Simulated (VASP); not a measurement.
Input of a VASP 6.6.1 run:

File POSCAR:

```
SiC
1.0
    0.0000000000      2.1790000000      2.1790000000
    2.1790000000      0.0000000000      2.1790000000
    2.1790000000      2.1790000000      0.0000000000
Si C
1 1
Direct
    0.0000000000      0.0000000000      0.0000000000
    0.7500000000      0.7500000000      0.7500000000
```

Contents of INCAR.step1:

```
SYSTEM = SiC
ALGO = Normal ; EDIFF = 1E-8
ENCUT = 520 ; GGA = PE
ISIF = 2 ; ISMEAR = 0
KPAR = 4 ; LASPH = .TRUE.
LCHARG = .FALSE. ; LEPSILON = .TRUE.
LREAL = .FALSE. ; LWAVE = .FALSE.
NELM = 100 ; PREC = Accurate
SIGMA = 0.02
```

KPOINTS.step1

```
Automatic mesh
0
G
  10 10 10
  0 0 0
```

INCAR.step2

```
SYSTEM = SiC
ALGO = Normal ; EDIFF = 1E-5
ENCUT = 520 ; GGA = PE
ISIF = 2 ; ISMEAR = 0
KPAR = 4 ; LASPH = .TRUE.
LCHARG = .FALSE. ; LREAL = .FALSE.
LWAVE = .TRUE. ; NELM = 100
PREC = Accurate ; SIGMA = 0.02
```

The input KPOINTS.step2:

```
k-points
0
G
  8 8 8
  0 0 0
```

The input INCAR.step3:

```
SYSTEM = SiC
AEXX = 0.1429 ; ALGO = Normal
EDIFF = 1E-6 ; ENCUT = 520
HFRCUT = -1 ; ISIF = 2
ISMEAR = 0 ; ISTART = 1
KPAR = 4 ; LASPH = .TRUE.
LCHARG = .FALSE. ; LHFCALC = .TRUE.
LMIXTAU = .TRUE. ; LREAL = .FALSE.
LWAVE = .FALSE. ; METAGGA = R2SCAN
NELM = 100 ; PREC = Accurate
PRECFOCK = Fast ; SIGMA = 0.02
```

The input KPOINTS.step3:

```
k-points
0
G
  8 8 8
  0 0 0
```

KPOINTS_OPT

```
path GXWKGLUWLK,UX
10
line-mode
reciprocal
 0.0000000000  0.0000000000  0.0000000000  G
 0.5000000000  0.0000000000  0.5000000000  X

 0.5000000000  0.0000000000  0.5000000000  X
 0.5000000000  0.2500000000  0.7500000000  W

 0.5000000000  0.2500000000  0.7500000000  W
 0.3750000000  0.3750000000  0.7500000000  K

 0.3750000000  0.3750000000  0.7500000000  K
 0.0000000000  0.0000000000  0.0000000000  G

 0.0000000000  0.0000000000  0.0000000000  G
 0.5000000000  0.5000000000  0.5000000000  L

 0.5000000000  0.5000000000  0.5000000000  L
 0.6250000000  0.2500000000  0.6250000000  U

 0.6250000000  0.2500000000  0.6250000000  U
 0.5000000000  0.2500000000  0.7500000000  W

 0.5000000000  0.2500000000  0.7500000000  W
 0.5000000000  0.5000000000  0.5000000000  L

 0.5000000000  0.5000000000  0.5000000000  L
 0.3750000000  0.3750000000  0.7500000000  K

 0.6250000000  0.2500000000  0.6250000000  U
 0.5000000000  0.0000000000  0.5000000000  X
```

Potentials or basis: VASP PAW PBE potentials, release 64 (Si, C).

The run is started by

```console
$ cat potpaw_PBE.64/Si/POTCAR potpaw_PBE.64/C/POTCAR > POTCAR
$ cp INCAR.step1 INCAR
$ cp KPOINTS.step1 KPOINTS
$ mpirun -np 4 vasp_std > vasp.out
$ cp INCAR.step2 INCAR
$ cp KPOINTS.step2 KPOINTS
$ mpirun -np 4 vasp_std > vasp.out
$ cp INCAR.step3 INCAR
$ cp KPOINTS.step3 KPOINTS
$ mpirun -np 4 vasp_std > vasp.out
```

(1) Predict the band gap along the path.

(2) Estimate the band gap on the k mesh.

(3) Predict the pressure.

Results:

(1) 2.55 eV, indirect (least direct gap 6.05 eV).

(2) 2.55 eV, indirect (least direct gap 6.05 eV).

(3) -2.4 GPa.

Caveat: the PAW data sets were made with another functional, which shifts forces and pressure a little.

**What was measured.**

“Insight into the structural, elastic and electronic properties of a new orthorhombic 6O-SiC polytype”, 2020, pmc:7200658 quotes, for a bulk crystal of SiC: band gap 2.4 eV (indirect).

Against the measured gap of SiC, 2.4 eV (indirect; quoted in “Insight into the structural, elastic and electronic properties of a new orthorhombic 6O-SiC polytype”, 2020, pmc:7200658), the calculated 2.55 eV is off by +0.15 eV. The value is that of r2SCAN-EpsX, without temperature or zero-point motion.

Time and hardware: the r2SCAN-EpsX band structure behind this (2 atoms in its input) took 5.1 min (wall time) on 4 MPI ranks of AMD EPYC 9R45 (Zen 5). The host was shared with other jobs.
